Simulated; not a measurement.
**Stress against strain in Cs$_{2}$O**

```
CELL_PARAMETERS angstrom
2.12800 1.22860 6.33000
-2.12800 1.22860 6.33000
0.00000 -2.45720 6.33000
ATOMIC_POSITIONS crystal
Cs 0.25600 0.25600 0.25600
Cs 0.74400 0.74400 0.74400
O 0.00000 0.00000 0.00000
```

Atom numbers follow the list: Cs1, Cs2, O3.

The conventional cell has a = 4.256 Å, b = 4.256 Å, c = 18.990 Å, α = 90.00°, β = 90.00°, γ = 120.00°. Cs (atom 1) is surrounded by 3 O at 2.86 Å. O (atom 3) has 6 Cs at 2.86 Å as nearest neighbours.

The cell is COD entry 9009127, as deposited and not checked against the literature; nothing was relaxed.

No spin–orbit coupling, which matters for the heavy atoms here.

Theory: DFT, LDA, all-electron LAPW, scalar-relativistic.

The runs use a Γ-centred 8×8×8 k mesh, Fermi–Dirac smearing of 0.03 eV, basis error target 1 meV/atom, no spin polarisation.

The strain is applied along the Cartesian axes of the cell as listed (the other components stay zero). Fractional coordinates are held (clamped ions).

σ is the change of stress from the unstrained cell, whose pressure is -2.15 GPa (positive in compression); in σ tension is positive, so slopes are stress–strain coefficients at that pressure.

Only quantities that a quadratic follows smoothly over the whole series are listed; rougher ones are left out.

```tsv
εxx = εyy	σzz (GPa)	σxx (GPa)
-0.0200	-0.73	-0.86
0.0000	0.00	0.00
0.0100	0.30	0.36
0.0200	0.55	0.67
```

Fit the series and read off the stiffness at zero strain.

Least-squares fits y = p0 + p1 x + p2 x² to the rows give σzz (GPa): p1 = 32, p2 = -230; σxx (GPa): p1 = 38.3, p2 = -240. So C13 + C23 = 32 GPa and C11 + C12 = 38 GPa, for these axes.

One run, at εxx = εyy = -0.0100, is withheld. Predict its row.

The fits give -0.34, -0.41; the run gave -0.34, -0.40.

Run times: 5 timed runs behind this (inputs of 3 atoms) needed 46 to 67 s of wall time each (median 59 s), on one thread of Arm Neoverse V1. Launch command: `dft run input.yaml --threads 1 --pin off --max-ram 4096MiB --backend cpu --events-out ev --progress --plain --runs-dir out`. The hosts were shared, and the program was a development build.
